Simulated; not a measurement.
Input of a run:

The input input.yaml:

```yaml
crystal:
  lattice:
    - [2.01771, -6.456897, 0.0]
    - [2.01771, 6.456897, 0.0]
    - [0.0, 0.0, 6.179544]
  atoms:
    - { symbol: Ba, position: [0.386378, 0.613622, 0.75] }
    - { symbol: Ba, position: [0.613622, 0.386378, 0.25] }
    - { symbol: Co, position: [0.094361, 0.905639, 0.75], spin: 1.5 }
    - { symbol: Co, position: [0.905639, 0.094361, 0.25], spin: 1.5 }
    - { symbol: S, position: [0.690433, 0.309567, 0.75] }
    - { symbol: S, position: [0.309567, 0.690433, 0.25] }
    - { symbol: O, position: [0.0, 0.0, 0.0] }
    - { symbol: O, position: [0.0, 0.0, 0.5] }
hamiltonian:
  xc: pbe
  pseudopotentials: { kind: paw }
magnetization:
  spin_polarized: true
  initial_magnetization: 3.0
  spin_locking: { lock_magnetization: hard }
kpoints:
  mp_grid: { grid: [6, 6, 4] }
scf:
  occupations: { method: fermi_dirac, width: 0.05 }
  lower_state_search: "off"
output:
  forces: true
  stress: true
  eigenvalues: true
  write_density: true
  write_potential: true
  elf: true
  volumetric_format: npy
```

Potentials or basis: built-in PAW.

The run is started by

```sh
$ dft run input.yaml --threads 4 --pin off --max-ram 11264MiB --backend cpu --events-out ev --progress --plain --runs-dir out
```

Problem. What does it give for the largest force?

Solution. 1.004 eV/Å.

Problem. Estimate the pressure.

Solution. -6.4 GPa.

Stress tensor (GPa, compression positive):
```
-6.77  0.00  0.00
 0.00 -6.28  0.00
 0.00  0.00 -6.20
```

Caveat: the total moment is fixed, so each spin has its own Fermi level; forces of over 1 eV/Å show positions far from the minimum, so gaps and moduli don't describe the material at rest; the thresholds are loose for stress. The run has no spin-orbit coupling, so splittings on Ba are missing.

Time and hardware: the PBE single point behind this (8 atoms in its input) took 21 s of wall time on 4 threads of Arm Neoverse V1, with a peak memory of 0.87 GiB. The host was shared, and the program was a development build.
